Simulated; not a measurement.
# TiPd (Pm-3m): a series of runs

The runs below take TiPd through band structure, with PBEsol.

Everything below comes from runs of the program. Logs are shortened: lines on timing, memory, paths and dates and some standing lists are left out, and cuts for length are marked.

## Step 1: The structure

It takes space group Pm-3m (No. 221, cubic). Conventional cell: a = 3.180 Å, b = 3.180 Å, c = 3.180 Å, α = 90.00°, β = 90.00°, γ = 90.00°. Pd (site symmetry m-3m) has 8 Ti at 2.75 Å as nearest neighbours. Ti (site symmetry m-3m) is surrounded by 8 Pd at 2.75 Å.

## Step 2: Band structure, PBEsol

File input.yaml:

```yaml
crystal:
  lattice:
    - [3.18, 0.0, 0.0]
    - [0.0, 3.18, 0.0]
    - [0.0, 0.0, 3.18]
  atoms:
    - { symbol: Pd, position: [0.0, 0.0, 0.0] }
    - { symbol: Ti, position: [0.5, 0.5, 0.5] }
kpoints:
  mp_grid: { grid: [6, 6, 6] }
  band_path:
    path:
      - [0.0, 0.0, 0.0]
      - [0.0, 0.5, 0.0]
      - [0.5, 0.5, 0.0]
      - [0.0, 0.0, 0.0]
      - [0.5, 0.5, 0.5]
      - [0.0, 0.5, 0.0]
    npoints: 8
scf:
  occupations: { method: fermi_dirac, width: 0.05 }
hamiltonian:
  xc: pbesol
  pseudopotentials: { kind: all_electron, lapw: { basis_error: 0.001 } }
output:
  forces: true
  stress: true
  eigenvalues: true
```

Potentials or basis: all-electron LAPW, scalar-relativistic.

The run is started by

```bash
dft run input.yaml --threads 1 --pin off --max-ram 3072MiB --backend cpu --events-out ev --progress --plain --runs-dir out
```

The log of the run:

```text
Warning: RAYON_NUM_THREADS=1 ignored (pool sized by the plan → 1); use --threads N
LAPW: plane waves up to 8.149 Å⁻¹, error target 1.0e-3 eV per atom; small_component_spin mean_spin; Ti in spheres of 1.346 Å, 12 of its electrons in bands, Dirac shells []; Pd in spheres of 1.408 Å, 28 of its electrons in bands, Dirac shells [] (how accurate: hamiltonian.pseudopotentials.lapw.basis_error, Limitations)
Engine: dft, aarch64-unknown-linux-gnu
Pseudopotentials: kind: all_electron
Pseudopotential: Pd, LAPW, valence charge 28, lapw/all_electron/scalar/gaussian/Pd, Koelling and Harmon's equation, gaussian nucleus
Pseudopotential: Ti, LAPW, valence charge 12, lapw/all_electron/scalar/gaussian/Ti, Koelling and Harmon's equation, gaussian nucleus
Functional definition: PBEsol
  exchange = pbesol_x
  correlation = pbesol_c
Crystal: 2 atoms, lattice volume = 32.157 Å³
Basis set: ecut = 253.02661004042147 eV, 305 PW (Γ), exchange–correlation at level 2
Bands: 24, of which v1, the nominal top of the filled ones, is band 20 counted from 1 (19 counted from 0)
Symmetry: 48 space group operations
Space group: Pm-3m (ITA 221), of the structure as read, at distance tolerance 3.2e-5 Å
k-points: 20 of 216
Non-local potential: Pd, projectors of the file, none
Non-local potential: Ti, projectors of the file, none
Initial density: superposition of atomic densities (chi_scale 0.1, normalization cell, long waves kept (reshape's long-wave potential 0.00 eV rms))
Initial wavefunctions: plane waves of lowest kinetic energy (no species holds an atomic orbital)
Functional: x = pbesol(κ = 0.804, μ = 0.12345679012345678), c = pbesol(β = 0.046)
iter 1 solved again at ethr=4.85e-2 eV; its pass at ethr=1.00e-1 eV (dr2=1.94e1 eV) is discarded
SCF iter   1: F=—  HF=-160454.140740 eV  |F-HF|=—  |Δ(HF+E_count)|=         —  Δρ=1.83e-1  dr2=1.94e1  ethr=4.85e-2  ⟨swp⟩=2.0  Hψ=3122  notcnv=0
preconditioner: auto → Kerker (q_TF=auto, 2.829 Å⁻¹)  [metal: Δε(μ)=0.082 eV  Ē_g=3.849 eV  σ=0.050 eV  W_gap=0.34  n_scr=18 (ndim 8)  ℏωp=24.5 eV  f_vac=0.000  D(μ)=5.36/eV (n_scr^D=80)]
SCF iter   2: F=—  HF=-160472.034330 eV  |F-HF|=—  |Δ(HF+E_count)|=    1.79e1  Δρ=1.53e-1  dr2=1.35e1  ethr=4.85e-2  ⟨swp⟩=3.0  Hψ=1462  notcnv=0
SCF iter   3: F=—  HF=-160453.622607 eV  |F-HF|=—  |Δ(HF+E_count)|=    1.84e1  Δρ=9.42e-2  dr2=5.21e0  ethr=3.37e-2  ⟨swp⟩=2.2  Hψ=1426  notcnv=0
iter 4 solved again at ethr=3.86e-4 eV; its pass at ethr=1.30e-2 eV (dr2=1.54e-1 eV) is discarded
SCF iter   4: F=—  HF=-160449.188237 eV  |F-HF|=—  |Δ(HF+E_count)|=    4.43e0  Δρ=1.59e-2  dr2=1.54e-1  ethr=3.86e-4  ⟨swp⟩=2.0  Hψ=2488  notcnv=0
SCF iter   5: F=—  HF=-160449.024803 eV  |F-HF|=—  |Δ(HF+E_count)|=   1.63e-1  Δρ=9.46e-3  dr2=4.77e-2  ethr=3.86e-4  ⟨swp⟩=2.4  Hψ=1466  notcnv=0
SCF iter   6: F=—  HF=-160449.011778 eV  |F-HF|=—  |Δ(HF+E_count)|=   1.30e-2  Δρ=3.57e-3  dr2=7.38e-3  ethr=1.19e-4  ⟨swp⟩=2.0  Hψ=1453  notcnv=0
SCF iter   7: F=—  HF=-160449.011893 eV  |F-HF|=—  |Δ(HF+E_count)|=   1.15e-4  Δρ=3.10e-3  dr2=5.95e-3  ethr=1.85e-5  ⟨swp⟩=2.0  Hψ=1463  notcnv=0
SCF iter   8: F=—  HF=-160449.010196 eV  |F-HF|=—  |Δ(HF+E_count)|=   1.70e-3  Δρ=7.39e-4  dr2=3.60e-4  ethr=1.49e-5  ⟨swp⟩=2.0  Hψ=1456  notcnv=0
SCF iter   9: F=—  HF=-160449.010228 eV  |F-HF|=—  |Δ(HF+E_count)|=   3.21e-5  Δρ=7.69e-4  dr2=3.78e-4  ethr=8.99e-7  ⟨swp⟩=2.0  Hψ=1462  notcnv=0
SCF iter  10: F=—  HF=-160449.010105 eV  |F-HF|=—  |Δ(HF+E_count)|=   1.23e-4  Δρ=1.56e-4  dr2=1.51e-5  ethr=8.99e-7  ⟨swp⟩=2.0  Hψ=1463  notcnv=0
SCF iter  11: F=—  HF=-160449.010101 eV  |F-HF|=—  |Δ(HF+E_count)|=   4.66e-6  Δρ=2.47e-5  dr2=3.25e-7  ethr=3.77e-8  ⟨swp⟩=2.0  Hψ=1462  notcnv=0
SCF iter  12: F=-160449.010101 eV  HF=-160449.010101 eV  |F-HF|=3.54e-8  |Δ(HF+E_count)|=   7.70e-8  Δρ=4.64e-6  dr2=1.22e-8  ethr=8.12e-10  ⟨swp⟩=2.1  Hψ=1464  notcnv=0
SCF 1 converged in 12 iterations: F = -160449.010101 eV  dr2 = 1.22e-8
NSCF: frozen V_eff on 41 k-points
SCF converged after 12 iterations
Free energy (F): -160449.010101 eV
Harris-Foulkes:  -160449.010101 eV  (|F-HF|=3.54e-8)
Internal energy: -160448.974985 eV  (E = F + TS)
E sigma→0 (E₀):  -160448.992543 eV
Entropy (-TS):   -0.035115 eV (-17.558 meV/atom)
Fermi energy:    17.864915 eV
--- Per-component energies (eV) ---
  E_band       = -3379.219053
  E_kinetic    = 166641.487958
  E_xc         = -4976.230058
  E_electrostatic = -322114.232885  (all electrons and nuclei)
  E_smearing   = -0.035115  (= −TS)
  E_closure    = 0.000000  (closes the sum)
  E_atoms      = -160436.402818  (free atoms, spherical and without spin; not in F)
  Σ components = -160449.010101   (vs F -160449.010101, Δ=0.00e0)
  Basis errors (estimates in eV, not in F): energy 2.2e-4 per atom: plane waves 1.7e-4 (8.8e-5 summed), levels above the bands 1.3e-21, relativity 1.4e-8, radial functions 4.8e-5, core shells 2.1e-7; eigenvalues (radial functions only) 1.9e-6; not estimated: angular momenta, meshes, grids; target (lapw.basis_error) 1.0e-3; muffin-tin radii Ti 1.346 Å, Pd 1.408 Å
--- Forces (eV/Å), atoms counted from 1 ---
  atom   1  Pd    -0.00000000     0.00000000    -0.00000000
  atom   2  Ti    -0.00000000    -0.00000000     0.00000000
  max |Σ_I F_I| component: 6.57e-30 eV/Å
--- Stress (GPa, compression-positive) ---
       -7.291522      -0.000000       0.000000
       -0.000000      -7.291522       0.000000
        0.000000       0.000000      -7.291522
  P = ⅓ Tr σ = -7.2915 GPa (-72.915 kbar)
--- Band table (eV; the first three rows and the last of 20) ---
  k-point 0: bands = ["-307.6694", "-307.6694", "-307.6694", "-307.6599", "-307.6599", "-67.2447", "-39.4388", "-32.9646", "-32.9646", "-32.9646", "-15.7015", "-15.7015", "-15.7015", "10.4603", "12.6840", "12.6840", "14.7787", "14.7787", "14.7787", "18.2669", "18.2669", "19.9552", "19.9552", "19.9552"]
  k-point 1: bands = ["-307.6694", "-307.6694", "-307.6694", "-307.6599", "-307.6599", "-67.2442", "-39.4360", "-32.9743", "-32.9636", "-32.9636", "-15.7428", "-15.6995", "-15.6995", "10.9504", "12.8630", "12.9610", "14.6977", "14.6977", "14.8666", "17.9832", "18.3489", "19.3830", "19.3830", "19.8135"]
  k-point 2: bands = ["-307.6694", "-307.6694", "-307.6694", "-307.6599", "-307.6599", "-67.2430", "-39.4304", "-32.9936", "-32.9615", "-32.9615", "-15.8246", "-15.6956", "-15.6956", "12.1724", "13.2902", "13.6386", "14.5441", "14.5441", "15.0576", "17.3467", "18.1057", "18.5372", "18.5372", "19.5160"]
  k-point 19: bands = ["-307.6694", "-307.6694", "-307.6694", "-307.6599", "-307.6599", "-67.2378", "-39.3976", "-32.9997", "-32.9997", "-32.9997", "-15.8304", "-15.8304", "-15.8304", "13.4297", "13.4297", "13.4297", "15.8946", "15.8946", "16.1299", "16.1299", "16.1299", "20.1572", "20.1572", "24.4814"]
```

It took 11 s on 1 thread of Arm Neoverse V1, shared host; peak memory 0.27 GiB.

What came out:

```yaml
Free_energy: -160449.0101 eV
Pressure: -7.3 GPa
Band_gap_along_the_path: none (metal or under the smearing width)
```

Levels at the corners of the path, in eV from the Fermi level:
```csv
point,band 17,band 18,band 19,band 20,band 21,band 22,band 23,band 24
Γ,-3.09,-3.09,-3.09,0.40,0.40,2.09,2.09,2.09
X,-3.39,-3.39,-2.70,-0.89,-0.66,0.33,0.33,1.49
M,-4.01,-2.01,-0.80,0.37,0.37,0.83,2.12,2.12
Γ,-3.09,-3.09,-3.09,0.40,0.40,2.09,2.09,2.09
R,-1.97,-1.97,-1.74,-1.74,-1.74,2.29,2.29,6.62
X,-3.39,-3.39,-2.70,-0.89,-0.66,0.33,0.33,1.49
```

Caveat: the k mesh is thin for a metal, which can move the energy by tens of meV per atom.

## Step 3: Band structure, PBEsol, spin-orbit coupling, no magnetisation

Edit input.yaml of step 2 so:

```diff
@@ -24,2 +24,5 @@
   pseudopotentials: { kind: all_electron, lapw: { basis_error: 0.001 } }
+magnetization:
+  noncollinear: true
+  spin_orbit: true
 output:
```

Potentials or basis: all-electron LAPW, relativistic spinors.

The run is started by

```bash
dft run input.yaml --threads 1 --pin off --max-ram 3072MiB --backend cpu --events-out ev --progress --plain --runs-dir out
```

The log of the run:

```text
Warning: RAYON_NUM_THREADS=1 ignored (pool sized by the plan → 1); use --threads N
LAPW: plane waves up to 8.184 Å⁻¹, error target 1.0e-3 eV per atom; Dirac's equation on spinors; Ti in spheres of 1.350 Å, 12 of its electrons in bands; Pd in spheres of 1.404 Å, 28 of its electrons in bands (how accurate: hamiltonian.pseudopotentials.lapw.basis_error, Limitations)
[... 70 lines left out ...]
  k-point 1: bands = ["-310.9130", "-310.9130", "-310.9130", "-310.9130", "-305.3782", "-305.3782", "-305.3724", "-305.3724", "-305.3724", "-305.3724", "-67.2324", "-67.2324", "-39.4300", "-39.4300", "-36.0788", "-36.0788", "-31.5800", "-31.5800", "-31.5718", "-31.5718", "-16.1544", "-16.1544", "-15.5054", "-15.5054", "-15.4765", "-15.4765", "10.9504", "10.9504", "12.8402", "12.8402", "12.9375", "12.9375", "14.6149", "14.6149", "14.6993", "14.6993", "14.9587", "14.9587", "17.9898", "17.9898", "18.3547", "18.3547", "19.3571", "19.3571", "19.4138", "19.4138", "19.8202", "19.8202"]
  k-point 2: bands = ["-310.9130", "-310.9130", "-310.9130", "-310.9130", "-305.3782", "-305.3782", "-305.3724", "-305.3724", "-305.3724", "-305.3724", "-67.2312", "-67.2312", "-39.4245", "-39.4245", "-36.0823", "-36.0823", "-31.5939", "-31.5939", "-31.5694", "-31.5694", "-16.1826", "-16.1826", "-15.5550", "-15.5550", "-15.4728", "-15.4728", "12.1696", "12.1696", "13.2575", "13.2575", "13.6047", "13.6047", "14.4698", "14.4698", "14.6090", "14.6090", "15.0987", "15.0987", "17.3525", "17.3525", "18.1086", "18.1086", "18.5126", "18.5126", "18.5691", "18.5691", "19.5209", "19.5209"]
  k-point 19: bands = ["-310.9130", "-310.9130", "-310.9130", "-310.9130", "-305.3782", "-305.3782", "-305.3724", "-305.3724", "-305.3724", "-305.3724", "-67.2260", "-67.2260", "-39.3915", "-39.3915", "-36.1043", "-36.1043", "-31.6123", "-31.6123", "-31.6123", "-31.6123", "-16.2644", "-16.2644", "-15.6107", "-15.6107", "-15.6107", "-15.6107", "13.3400", "13.3400", "13.3400", "13.3400", "13.5551", "13.5551", "15.9055", "15.9055", "15.9055", "15.9055", "16.0145", "16.0145", "16.1857", "16.1857", "16.1857", "16.1857", "20.1623", "20.1623", "20.1623", "20.1623", "24.4798", "24.4798"]
```

Wall time 1.9 min (1 thread of Arm Neoverse V1, shared host); peak memory 0.46 GiB.

Results:

```
Free energy             : -160477.9010 eV
Pressure                : -7.3 GPa
Band gap along the path : none (metal or under the smearing width)
```

Levels at the corners of the path, in eV from the Fermi level:
| point | band 38 | band 39 | band 40 | band 41 | band 42 | band 43 |
| --- | --- | --- | --- | --- | --- | --- |
| Γ | -2.91 | 0.41 | 0.41 | 0.41 | 0.41 | 2.07 |
| X | -2.67 | -0.89 | -0.89 | -0.65 | -0.65 | 0.30 |
| M | -0.80 | 0.28 | 0.28 | 0.45 | 0.45 | 0.83 |
| Γ | -2.91 | 0.41 | 0.41 | 0.41 | 0.41 | 2.07 |
| R | -1.85 | -1.68 | -1.68 | -1.68 | -1.68 | 2.29 |
| X | -2.67 | -0.89 | -0.89 | -0.65 | -0.65 | 0.30 |

Caveat: the k mesh is thin for a metal, which can move the energy by tens of meV per atom.
